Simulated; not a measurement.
**MoP4 at several levels of theory**

One geometry, relaxed with PBE, and single points on it; plane waves with PAW potentials, scalar-relativistic unless the row names spin-orbit coupling. No spin polarisation. Meshes are on the primitive cell of 10 atoms. Gaps are the least over mesh and band path; pressure is positive in compression. Smearing is Gaussian, 0.10 eV.

```
Mo P
1.0
     2.67090   -5.60655   -0.00187
     2.67090    5.60655   -0.00187
    -2.06648    0.00000    5.48362
Mo P
2 8
Direct
  0.94107 0.05893 0.25000
  0.05893 0.94107 0.75000
  0.18422 0.37307 0.68273
  0.62693 0.81578 0.81727
  0.81578 0.62693 0.31727
  0.37307 0.18422 0.18273
  0.05535 0.49925 0.18941
  0.50075 0.94465 0.31059
  0.94465 0.50075 0.81059
  0.49925 0.05535 0.68941
```

```tsv
level	cutoff (eV)	k mesh	gap (eV)	pressure (GPa)	rough cost with bands (core-min)
PBE	420	8×8×8	0	0.0	8
r2SCAN	500	8×8×8	0	-1.5	12
LDA	420	8×8×8	0	-6.4	7
```

Hardware used for the timed runs behind this: 2 threads of Arm Neoverse V2. The hosts were shared with other jobs. The program was a development build.
